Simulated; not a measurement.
Runs of the program on Pb. The structure is cubic, space group Im-3m (No. 229). Conventional cell: a = 3.959 Å, b = 3.959 Å, c = 3.959 Å, α = 90.00°, β = 90.00°, γ = 90.00°. Pb (site symmetry m-3m) is surrounded by 8 Pb at 3.43 Å. This isn't the form of Pb at room conditions, which is fcc.

```csv
task,level,cutoff (eV),pressure (GPa),V0 of scaled cells (Å³/atom),B0 (GPa)
band structure,LDA,163,(a),-,-
band structure,PBEsol,163,-2.0,-,-
equation of state,r2SCAN,-,-,(b),44
equation of state,PBEsol,-,-,29.65,49
```

Alike in all rows: potentials or basis all-electron LAPW, scalar-relativistic; no spin polarisation; cell as given; k mesh 9 × 9 × 9; smearing fermi-dirac 0.05 eV; basis error allowed 0.001 eV/atom.

Fill in the values left out.

(a) -3.4; (b) 30.75.

Runs at the PBE level aren't shown here.

Cost: 4 timed runs behind this needed 4.6 to 32 s of wall time each, on one thread of Arm Neoverse V2. The hosts were shared, and the program was a development build.
